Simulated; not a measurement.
Method: DFT PBE, scalar-relativistic, plane waves, PAW, and for the lanthanide a 4f-in-core norm-conserving potential. Settings: cutoff 690 eV, Γ-centred meshes spaced at most about 0.3 Å⁻¹, and about 0.25 Å⁻¹ or finer for metals (2π included), Gaussian smearing. No spin polarisation.

All energies are static (0 K, no zero-point motion).

Two forms of TmMg were relaxed alike.

A. Space group Pm-3m (No. 221), cubic, a = 3.736 Å. Tm is surrounded by 8 Mg at 3.24 Å and 6 Tm at 3.74 Å; Mg has 8 Tm at 3.24 Å and 6 Mg at 3.74 Å.

B. Space group P-6m2 (No. 187), hexagonal, a = 3.347 Å, c = 5.556 Å. Tm is surrounded by 6 Tm at 3.35 Å and 6 Mg at 3.38 Å; around Mg lie 6 Mg at 3.35 Å and 6 Tm at 3.38 Å.

Task: Which is lower in energy, and by how much?

Result: A is lower, by 140 meV/atom. A has the caesium chloride type, space group Pm-3m (No. 221), 26.1 Å³/atom and no gap on its mesh; B has Tm and Mg ordered on hcp sites, space group P-6m2 (No. 187), 26.9 Å³/atom and no gap. Counting all near atoms (those within 1.25 times the shortest distance at each site; a plus sign parts nearer from farther groups), A has Tm 8+6, Mg 8+6 and B has Tm 12, Mg 12. The denser one is the lower, and pressure would at first widen the difference. Origin: A, reached from a cell as deposited in COD, among other starts; B, invented.

Cells relaxed within their symmetry can be saddle points.

The lanthanide is trivalent by construction, without f bands, f moments or other valences.
